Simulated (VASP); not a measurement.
Crystal: GeI2.

```xyz
3
Lattice="4.1300 0.0000 0.0000 -2.0650 3.5767 0.0000 0.0000 0.0000 6.7900" Properties=species:S:1:pos:R:3 pbc="T T T"
I     2.0650    1.1922    5.0925
I     0.0000    2.3845    1.6975
Ge    0.0000    0.0000    0.0000
```

| Item | Value |
| --- | --- |
| Program | VASP 6.6.1 |
| Task | relaxation of cell and atoms |
| Functional | PBEsol |
| Dispersion | D4 |
| Potentials or basis | VASP PAW PBE potentials, release 64 (I, Ge_d) |
| Cutoff | 600 eV |
| k mesh | 8 × 8 × 4 |
| Occupations | fermi-dirac, width 0.05 eV |
| Spin | no spin polarisation |

At the start: pressure 0.9 GPa; volume 33.43 Å³/atom.

**Question.** Where does the relaxation end?

**Answer.** Over 10 steps the energy falls by 6.8 meV/atom and the volume is 33.06 Å³/atom (-1.1 %); space group P-3m1 (No. 164, to 0.05 Å).

The path:
```csv
step,energy change (eV),largest force (eV/Å),pressure (GPa),volume (Å³)
1,0.0000,0.3032,0.92,100.30
2,-0.0107,0.0765,-0.29,103.11
3,-0.0109,0.1005,-0.17,102.80
4,-0.0124,0.0916,-0.15,102.45
5,-0.0160,0.0633,-0.10,101.43
6,-0.0192,0.0010,0.06,99.40
7,-0.0202,0.0184,-0.07,99.44
8,-0.0203,0.0234,-0.09,99.45
9,-0.0200,0.0272,0.20,98.71
10,-0.0204,0.0048,0.00,99.18
```

Final structure:
```
I Ge
1.0
     4.14934    0.00000    0.00000
    -2.07467    3.59343    0.00000
     0.00000    0.00000    6.65148
I Ge
2 1
Direct
  0.66667 0.33333 0.73849
  0.33333 0.66667 0.26151
  0.00000 0.00000 0.00000
```

Caveat: the PAW data sets were made with another functional, which shifts forces and pressure a little.

The PBEsol+D4 cell relaxation behind this (3 atoms in its input) took 3.5 min of wall time on one MPI rank of AMD EPYC 9R45 (Zen 5). The command was `mpirun -np 1 vasp_std > vasp.out`. The host was shared, so the time is rough.
